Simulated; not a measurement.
**Sb2Te4Pb: gaps at several levels of theory**

Aim: the gap, band edges and levels at named points of Sb2Te4Pb.

Computed with an electronic-structure code (DFT PBEsol, scalar-relativistic, plane waves, PAW, unless a step's input says otherwise).

That is the level of the relaxation; later steps name their own.

## (1) Starting point

Symmetry: R-3m, No. 166, trigonal system. The conventional cell has a = 4.386 Å, b = 4.386 Å, c = 43.188 Å, α = 90.00°, β = 90.00°, γ = 120.00°. Around Sb (site symmetry 3m) lie 6 Te at 3.02 to 3.20 Å. Te (site symmetry 3m) is surrounded by 3 Sb at 3.20 Å and 3 Pb at 3.23 Å. Around Te (site symmetry 3m) lie 3 Sb at 3.02 Å. Pb (site symmetry -3m) has 6 Te at 3.23 Å as nearest neighbours.

As a file:

```
Sb Te Pb
1.0
     2.19314    1.26621   14.39600
    -2.19314    1.26621   14.39600
     0.00000   -2.53241   14.39600
Sb Te Pb
2 4 1
Direct
  0.42492 0.42492 0.42492
  0.57508 0.57508 0.57508
  0.28702 0.28702 0.28702
  0.87051 0.87051 0.87051
  0.12949 0.12949 0.12949
  0.71298 0.71298 0.71298
  0.00000 0.00000 0.00000
```

Source of the structure: the Materials Project (structure only).

## (2) Quick check of gap, pressure and forces

File input.yaml:

```yaml
crystal:
  lattice:
    - [2.1931356952, 1.266207484, 14.3959955783]
    - [-2.1931356952, 1.266207484, 14.3959955783]
    - [0.0, -2.532414968, 14.3959955783]
  atoms:
    - { symbol: Sb, position: [0.42491743, 0.42491743, 0.42491743] }
    - { symbol: Sb, position: [0.57508257, 0.57508257, 0.57508257] }
    - { symbol: Te, position: [0.28701848, 0.28701848, 0.28701848] }
    - { symbol: Te, position: [0.87051457, 0.87051457, 0.87051457] }
    - { symbol: Te, position: [0.12948543, 0.12948543, 0.12948543] }
    - { symbol: Te, position: [0.71298152, 0.71298152, 0.71298152] }
    - { symbol: Pb, position: [0.0, 0.0, 0.0] }
basis:
  ecutwfc: 420
kpoints:
  mp_grid: { grid: [6, 6, 6] }
hamiltonian:
  xc: pbesol
scf:
  occupations: { method: gaussian, width: 0.1 }
output:
  forces: true
  stress: true
  eigenvalues: true
```

Run with:

```bash
$ dft run input.yaml --threads 4 --pin off --max-ram 10240MiB --backend cpu --events-out ev --progress --plain --runs-dir out
```

What it wrote, shortened:

```text
Warning: RAYON_NUM_THREADS=4 ignored (pool sized by the plan → 4); use --threads N
[...]
Pseudopotentials: kind: paw
Pseudopotential: Sb, paw, valence charge 15, recommended cutoff 420 eV (normal), Sb.paw
Pseudopotential: Te, paw, valence charge 16, recommended cutoff 420 eV (normal), Te.paw
Pseudopotential: Pb, paw, valence charge 14, recommended cutoff 420 eV (normal), Pb.paw
Functional definition: PBEsol
[...]
Crystal: 7 atoms, lattice volume = 239.863 Å³
Basis set: ecut = 420 eV, 4747 PW (Γ), FFT grids on a1−a3, a2−a3, a3, exchange–correlation on 60×60×200 points (8 copies of the dense FFT grid, shifted against one another)
[...]
Free energy (F): -52178.375031 eV
[...]
E sigma→0 (E₀):  -52178.375027 eV
Entropy (-TS):   -0.000009 eV (-0.001 meV/atom)
Fermi energy:    8.376030 eV
[...]
--- Forces (eV/Å), atoms counted from 1 ---
  atom   1  Sb     0.00000000    -0.00000000    -0.04294010
  atom   2  Sb     0.00000000     0.00000000     0.04294010
  atom   3  Te    -0.00000000     0.00000000    -0.02056073
  atom   4  Te     0.00000000    -0.00000000     0.03277964
  atom   5  Te     0.00000000     0.00000000    -0.03277964
  atom   6  Te     0.00000000    -0.00000000     0.02056073
  atom   7  Pb     0.00000000     0.00000000     0.00000000
[...]
--- Stress (GPa, compression-positive) ---
       -1.609551       0.000000       0.000000
        0.000000      -1.609551       0.000000
       -0.000000       0.000000      -1.673984
  P = ⅓ Tr σ = -1.6310 GPa (-16.310 kbar)
--- Band table (eV; the first three rows and the last of 32) ---
[...]
```

Run time: 5 s. Hardware: 4 threads of AMD EPYC 7R13 (Zen 3), shared host; peak memory 0.94 GiB.

From the probe: pressure -1.6 GPa, largest force 0.04 eV/Å, gap on this mesh 0.41 eV. The gap decides the next run's mesh: 9×9×9 points and a smearing of 0.02 eV.

(Continued in part 2 of 4.)
